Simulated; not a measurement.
## NMR crystallography of K2ZnCl4: given against relaxed positions

Start: a COD entry (perhaps calculated rather than measured), atoms as given.

Space group Pnma (No. 62); a = 9.0460, b = 6.8820, c = 12.5790 Å.

| site | Wyckoff | site symmetry | x | y | z |
| --- | --- | --- | --- | --- | --- |
| K1 | 4c | .m. | 0.6303 | 0.7500 | 0.5827 |
| K5 | 4c | .m. | 0.4824 | 0.7500 | 0.1822 |
| Zn | 4c | .m. | 0.2273 | 0.7500 | 0.5735 |
| Cl13 | 8d | 1 | 0.3263 | 0.0113 | 0.6505 |
| Cl21 | 4c | .m. | 0.9772 | 0.7500 | 0.5797 |
| Cl25 | 4c | .m. | 0.3166 | 0.7500 | 0.4073 |

One atom of each set is listed.

All values are calculated (DFT, PBE, plane waves and PAW, scalar-relativistic, 420 eV cutoff, Γ-centred 3×4×3 k-points, Fermi–Dirac smearing 0.02 eV), not measured.

The largest force at the start is 0.44 eV/Å. Relaxing the ions at fixed cell moves them by 0.147 Å at most (atom 28, Cl) and 0.097 Å rms.

| site | moved (Å) | first shell before | first shell after | V_zz before (10²¹ V/m²) | η before |
| --- | --- | --- | --- | --- | --- |
| K1 | 0.141 | 8 Cl at 3.14–3.59 Å | 8 Cl at 3.17–3.61 Å | 0.69 | 0.63 |
| K5 | 0.094 | 9 Cl at 3.18–3.69 Å | 9 Cl at 3.13–3.67 Å | 1.03 | 0.73 |
| Zn | 0.078 | 4 Cl at 2.23–2.26 Å | 4 Cl at 2.25–2.29 Å | 0.52 | 0.08 |
| Cl13 | 0.046 | 1 Zn at 2.23 Å | 1 Zn at 2.26 Å | 9.89 | 0.17 |
| Cl21 | 0.077 | 1 Zn at 2.26 Å | 1 Zn at 2.25 Å | 11.82 | 0.04 |
| Cl25 | 0.147 | 1 Zn at 2.24 Å | 1 Zn at 2.29 Å | 9.91 | 0.09 |

(1) How do the gradients change?

Answers

(1) 

```csv
site,V_zz after,η after,change of V_zz
K1,0.65,0.80,-0.04
K5,-1.19,0.93,–
Zn,-1.40,0.36,–
Cl13,10.20,0.18,+0.31
Cl21,12.30,0.01,+0.48
Cl25,10.36,0.07,+0.45
```

The largest change of V_zz along a kept axis is on Cl21, from 11.82 to 12.30. The whole tensor moves most on Zn, by 1.18 along its most changed direction. In per cent, |V_zz| changes by -6 on K, +3 to +4 on Cl (all sites that start above 0.5, bar those whose gradient vanishes or changes sign or whose main axis turns by over 40°). Where |V_zz| stays above 0.1 and the axes keep their order, η moves most on K1, from 0.63 to 0.80. On K5, Zn the largest principal value lies along another axis in the second run, so the two V_zz can't be compared directly.

Time and hardware: of two timed runs behind this (inputs of 28 atoms), the shorter took 2.1 min of wall time and the longer 7.2 min, on one thread of Arm Neoverse V2. Launch command: `dft run input.yaml --threads 1 --pin off --max-ram 3072MiB --backend cpu --events-out ev --progress --plain --runs-dir out`. The hosts were shared with other jobs. The program was a development build.
